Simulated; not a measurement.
## ZnPd: what changed settings do

All trials start from this input:

```yaml
crystal:
  lattice:
    - [2.8910708883, 0.0, 0.0]
    - [0.0, 2.8910708883, 0.0]
    - [0.0, 0.0, 3.34912441]
  atoms:
    - { symbol: Zn, position: [0.5, 0.5, 0.5] }
    - { symbol: Pd, position: [0.0, 0.0, 0.0] }
basis:
  ecutwfc: 420
kpoints:
  mp_grid: { grid: [6, 6, 4] }
hamiltonian:
  xc: pbe
scf:
  occupations: { method: gaussian, width: 0.1 }
output:
  forces: true
  stress: true
  eigenvalues: true
```

Command:

```bash
dft run input.yaml --threads 1 --pin off --max-ram 1331MiB --backend cpu --events-out ev --progress --plain --runs-dir out
```

The run converges in 6 SCF iterations on 30 irreducible k-points: pressure 4.44 GPa, no gap.

The inputs are trials, many of them unsound on purpose. Their numbers show the effect of the settings and aren't properties of the material. Each trial's input is given as a difference from the reference's; energies are extrapolated to zero smearing where there is one, and pressure is positive in compression.

Trial 1:

```diff
 basis:
+  ecutrho_ratio: 12
 kpoints:
+  band_path: { path: [VBM, CBM], npoints: 5 }
```

The run converges in 6 SCF iterations on 30 irreducible k-points: the reference's energy to 0.01 meV per atom, pressure 4.44 GPa, no gap.

Trial 2 (atoms moved):

```diff
 crystal:
   atoms:
-    - { symbol: Zn, position: [0.5, 0.5, 0.5] }
-    - { symbol: Pd, position: [0.0, 0.0, 0.0] }
+    - { symbol: Zn, position: [0.4990606624, 0.4097762391, 0.4654659192] }
+    - { symbol: Pd, position: [-0.0639930201, -0.0880915694, 0.0715214628] }
 scf:
-  occupations: { method: gaussian, width: 0.1 }
+  occupations: { method: fermi_dirac, width: 0.058 }
```

The run converges in 6 SCF iterations on 76 irreducible k-points: energy 284 meV per atom above the reference, pressure 17.00 GPa, largest force 3.159 eV/Å, no gap.

Trial 3:

```diff
 basis:
-  ecutwfc: 420
+  ecutwfc: 360
 kpoints:
-  mp_grid: { grid: [6, 6, 4] }
+  mp_grid: { kspacing: 1.3 }
 hamiltonian:
-  xc: pbe
+  xc: hf
 scf:
+  max_iter: 80
+  convergence: { dr2_threshold: "1e-4 eV" }
```

The run converges in 51 SCF iterations on 6 irreducible k-points: pressure 24.79 GPa, no gap. It warns that the cutoff lies under the recommended one, 420 eV for these potentials; that the count of filled bands differs between k-points; that the SCF threshold is loose for the forces; that the threshold of exact exchange is loose for the stress; that the SCF threshold is loose for the stress.

Trial 4 (origin moved):

```diff
 crystal:
   atoms:
-    - { symbol: Zn, position: [0.5, 0.5, 0.5] }
-    - { symbol: Pd, position: [0.0, 0.0, 0.0] }
+    - { symbol: Zn, position: [1.067, 1.071, 1.184] }
+    - { symbol: Pd, position: [0.567, 0.571, 0.684] }
 basis:
-  ecutwfc: 420
+  ecutwfc: 350
 kpoints:
-  mp_grid: { grid: [6, 6, 4] }
+  mp_grid: { grid: [2, 2, 2], shift: [0.25, 0.25, 0.25] }
 hamiltonian:
+  dispersion: d3bjatm
 scf:
-  occupations: { method: gaussian, width: 0.1 }
+  occupations: { method: cold }
+  convergence: { dr2_threshold: "1e-12 eV" }
 output:
+  populations: true
```

The run converges in 9 SCF iterations on 6 irreducible k-points: pressure -0.31 GPa, no gap. It warns that the cutoff lies under the recommended one, 420 eV for these potentials; that the mesh lowers the symmetry.

Trial 5 (strained):

```diff
 crystal:
   lattice:
-    - [2.8910708883, 0.0, 0.0]
-    - [0.0, 2.8910708883, 0.0]
-    - [0.0, 0.0, 3.34912441]
+    - [3.3308392261, 0.0246912316, 0.0895797641]
+    - [0.0246912316, 2.7937458572, -0.1185421917]
+    - [0.1037725418, -0.1373236988, 3.1298491145]
 kpoints:
-  mp_grid: { grid: [6, 6, 4] }
+  mp_grid: { grid: [2, 2, 2], shift: [0.25, 0.25, 0.25] }
 scf:
-  occupations: { method: gaussian, width: 0.1 }
+  occupations: { method: cold, width: 0.016 }
+  algorithm: density_mixing
+  max_iter: 56
```

The run converges in 6 SCF iterations on 8 irreducible k-points: energy 52.7 meV per atom above the reference, pressure 1.47 GPa, no gap.

Trial 6:

```diff
 scf:
+  max_iter: 94
+magnetization:
+  spin_polarized: true
+  noncollinear: true
```

The program refuses the input:

```text
Error: inconsistent input (magnetization.noncollinear, magnetization.spin_polarized): are mutually exclusive — non-collinear runs carry the full vector magnetisation; drop spin_polarized
```

Run times: 6 of the runs behind this (inputs of 2 atoms) needed 1.7 to 15 s of wall time each (median 4.5 s), on one thread (processor not recorded). For example: PBE+D3(BJ)+ATM single point, 2 s; PBE single point (4 runs), 1.7 to 12 s each. This isn't a like-for-like benchmark. The program was a development build.
